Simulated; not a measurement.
## Te2Au: the effect of Hubbard term

The system is Te2Au.

```
Au Te
1.0
     3.59735   -2.20730    0.00000
     3.59735    2.20730    0.00000
    -0.00336    0.00000    5.07030
Au Te
1 2
Cartesian
  0.0000 0.0000 0.0000
  2.2326 0.0000 3.6084
  4.9587 0.0000 1.4619
```

Alike in all runs:

- Program: an electronic-structure code
- Task: projected density of states
- Functional: PBEsol
- Potentials or basis: built-in PAW
- Cutoff: 420 eV
- Density cutoff: 1680 eV
- k mesh: 7 × 7 × 5
- Occupations: fermi-dirac, width 0.05 eV
- Spin: no spin polarisation
- Hubbard projectors: ortho-atomic (the default)
- Double counting: fll (the default)

One run gave: pressure -1.5 GPa; largest force 0.30 eV/Å. Which Hubbard term did it use?
A. Au d U = 1 eV
B. Au d U = 3 eV
C. none
D. Au d U = 6 eV
E. Au d U = 4 eV

E.

```csv
Hubbard term,pressure (GPa),largest force (eV/Å)
none,-2.4,0.13
Au d U = 1 eV,-2.2,0.16
Au d U = 2 eV,-2.0,0.20
Au d U = 3 eV,-1.8,0.25
Au d U = 4 eV,-1.5,0.30
Au d U = 5 eV,-1.3,0.35
Au d U = 6 eV,-1.0,0.41
Au d U = 8 eV,-0.5,0.51
```

Caveats: the PAW data sets come from PBE, with cores solved anew for the run's functional, which leaves a small shift of forces and pressure; the density of states is complete only up to the lowest level of the last band computed; U without spin polarisation on a metal has little footing (some runs); the U is typed as a test and isn't derived for this compound (some runs).

Not every run made on this cell is shown here.

Cost: 8 timed runs behind this (inputs of 3 atoms) took 16 to 21 s of wall time each (median 20 s), on 2 threads of Arm Neoverse V2. Launch command: `dft run input.yaml --threads 2 --pin off --max-ram 5632MiB --backend cpu --events-out ev --progress --plain --runs-dir out`. The hosts were shared, and the program was a development build.
